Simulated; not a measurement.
Here is a calculation.

The input input.yaml:

```yaml
crystal:
  lattice:
    - [4.3113997005, 0.0, 0.0]
    - [-2.1556998503, 3.7337816665, 0.0]
    - [0.0, 0.0, 7.08878558]
  atoms:
    - { symbol: In, position: [0.3333333333, 0.6666666667, 0.00058814] }
    - { symbol: In, position: [0.6666666667, 0.3333333333, 0.50058814] }
    - { symbol: As, position: [0.3333333333, 0.6666666667, 0.37491186] }
    - { symbol: As, position: [0.6666666667, 0.3333333333, 0.87491186] }
kpoints:
  mp_grid: { grid: [7, 7, 4] }
  band_path:
    path:
      - [0.0, 0.0, 0.0]
      - [0.5, 0.0, 0.0]
      - [0.3333333333, 0.3333333333, 0.0]
      - [0.0, 0.0, 0.0]
      - [0.0, 0.0, 0.5]
      - [0.5, 0.0, 0.5]
      - [0.3333333333, 0.3333333333, 0.5]
      - [0.0, 0.0, 0.5]
    npoints: 8
scf:
  occupations: { method: fermi_dirac, width: 0.05 }
hamiltonian:
  xc: pbesol
  pseudopotentials:
    kind: all_electron
    lapw: { basis_error: 0.002 }
    relativity: none
output:
  forces: true
  stress: true
  eigenvalues: true
```

Potentials or basis: all-electron LAPW, non-relativistic.

The run is started by

```bash
$ dft run input.yaml --threads 2 --pin off --max-ram 8192MiB --backend cpu --events-out ev --progress --plain --runs-dir out
```

**Question.** Estimate the largest force.

**Answer.** 0.004 eV/Å.

**Question.** Predict the band gap along the path.

**Answer.** 0.45 eV, direct.

Levels at the corners of the path, in eV from the valence-band top:
```tsv
point	band 42	band 43	band 44	band 45	band 46	band 47
Γ	-0.12	0.00	0.00	0.45	1.12	3.72
M	-2.24	-1.91	-0.98	1.73	2.39	3.50
K	-2.48	-2.48	-2.26	2.38	4.42	4.42
Γ	-0.12	0.00	0.00	0.45	1.12	3.72
A	-0.55	-0.55	-0.55	1.64	1.64	4.34
L	-1.77	-1.70	-1.70	1.60	1.60	3.14
H	-3.13	-1.41	-1.41	2.35	2.35	4.41
A	-0.55	-0.55	-0.55	1.64	1.64	4.34
```

Caveat: relativity is left out, which matters for the heavier elements; spin-orbit coupling is left out, which moves the levels of the heavy elements.

Run time: the PBEsol band structure behind this (4 atoms in its input) needed 68 s (wall time) on 2 threads of Intel Xeon at 2.5 GHz (Skylake/Cascade Lake), with a peak memory of 0.49 GiB. The host was shared with other jobs. The program was a development build.
